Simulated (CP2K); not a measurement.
Crystal: HfTe2.

```xyz
3
Lattice="3.9924 0.0000 0.0000 -1.9962 3.4575 0.0000 0.0000 0.0000 7.0324" Properties=species:S:1:pos:R:3 pbc="T T T"
Hf    0.0000    0.0000    0.0000
Te    1.9962    1.1525    5.2933
Te    0.0000    2.3050    1.7391
```

The cell is a database's computed one.

Program: CP2K 2026.2. Alike in all runs: task single point; level PBE+U; potentials or basis GTH_POTENTIALS Hf GTH-PBE-q12, Te GTH-PBE-q6; DZVP-MOLOPT-SR-GTH basis; no spin polarisation; cell as given; k mesh 6 × 6 × 3; smearing fermi-dirac 0.05 eV.

Order these runs on this cell by their band gap on the k mesh, lowest first.
A. U Hf d U = 2.0 eV
B. U Hf d U = 4.0 eV
C. U Hf d U = 8.0 eV
D. U Hf d U = 6.0 eV

A (0.09 eV), B (0.36 eV), D (0.63 eV), C (0.86 eV).

Caveats: this program's U acts on Mulliken populations of all basis functions of the shell, so it isn't the U of plane-wave codes; energies scatter by some meV and the pressure isn't listed; spin-orbit coupling is left out, which moves the levels of the heavy elements; an odd mesh through Γ misses points on the zone boundary, where band edges often lie; the basis of atomic orbitals isn't converged, which shifts pressures, moduli and gaps.

Cost: 4 timed runs behind this (PBE+U single point; inputs of 3 atoms) took 24 to 27 s of wall time each, on one thread of Intel Xeon 6975P-C (Granite Rapids). Launch command: `OMP_NUM_THREADS=1 cp2k.psmp -i hfte2_scf.inp -o hfte2_scf.out`. The hosts were shared with other jobs.
